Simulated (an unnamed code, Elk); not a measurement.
**Band structure of InHg**

```yaml
crystal:
  lattice:
    - [1.78600, 1.03115, 4.38933]
    - [-1.78600, 1.03115, 4.38933]
    - [0.00000, -2.06230, 4.38933]
  atoms:
    - { symbol: In, position: [0.50000, 0.50000, 0.50000] }
    - { symbol: Hg, position: [0.00000, 0.00000, 0.00000] }
```

Atoms are numbered in the order listed.

The cell is COD entry 2106113, as deposited and not checked against the literature; nothing was relaxed.

No spin–orbit coupling, which matters for the heavy atoms here.

These are results of DFT, PBE, all-electron APW+lo, Dirac cores, scalar-relativistic bands in Elk 11.2.3 with local patches, not measurements.

Sampling and basis: a Γ-centred 11×11×11 k mesh, Fermi–Dirac smearing of 0.0272 eV, R·Kmax = 8 on the mean sphere radius, lmax = 10, no spin polarisation; the unnamed code's LAPW agrees with Elk's plain run of this crystal in finding no gap (where the two part, Elk's levels and gaps are left out).

Points in fractions of the reciprocal vectors of this cell: Γ (0, 0, 0), T (0.5, 0.5, 0.5), H2 (0.797, 0.203, 0.5), H0 (0.5, -0.203, 0.203), L (0.5, 0, 0), S0 (0.352, -0.352, 0), S2 (0.648, 0, 0.352), F (0.5, 0, 0.5). The path joins them by straight lines in the order Γ–T–H2–H0–L–Γ–S0–S2–F; legs that retrace an earlier one aren't tabulated. Energies are in eV from the Fermi level.

Q: Is there a gap?

A: none: with an odd electron count and no spin polarisation the bands can't all be full, a metal in this set-up (spin order or a larger cell could open a gap).

Q: List the levels between -20 and 10 eV at the symmetry points.

A: 
Γ: -14.70, -14.68 (×2), -14.59 (×2), -9.74, -7.57, -7.22 (×2), -7.00 (×2), -1.09, 0.45, 6.55 (×2), 9.75
T: -14.66 (×3), -14.56 (×2), -7.86, -7.54, -7.31 (×2), -7.07 (×2), -6.92, 7.72 (×2), 8.57 (×2), 9.30, 9.51
H2: -14.71, -14.65, -14.62, -14.59, -14.54, -7.84, -7.43, -7.23, -7.18, -6.98, -3.19, -2.72, -1.65, -1.12, 3.82, 4.49, 9.13, 9.48
H0: -14.71, -14.65, -14.62, -14.59, -14.54, -7.84, -7.43, -7.23, -7.18, -6.98, -3.19, -2.72, -1.65, -1.12, 3.82, 4.49, 9.13, 9.48
L: -14.74, -14.67, -14.60, -14.55, -14.48, -7.79, -7.69, -7.32, -7.27, -6.67, -5.01, -4.35, 1.93, 2.02, 5.33, 6.23, 6.31, 6.34, 8.07
S0: -14.70, -14.65, -14.61, -14.57, -14.56, -7.82, -7.42, -7.26, -7.08, -7.08, -3.29, -2.86, -1.76, 0.51, 1.48, 6.33, 6.88
S2: -14.70, -14.65, -14.61, -14.57, -14.56, -7.82, -7.42, -7.26, -7.08, -7.08, -3.29, -2.86, -1.76, 0.51, 1.48, 6.33, 6.88
F: -14.78, -14.71, -14.63, -14.55, -14.49, -8.19, -7.55, -7.05, -7.01, -6.66, -3.82, -3.21, -1.31, -0.57, 2.69, 7.22, 9.01

Wall times with 2 atoms in the input: unnamed code, 68 s on one thread of Arm Neoverse V1. The unnamed code was a development build.
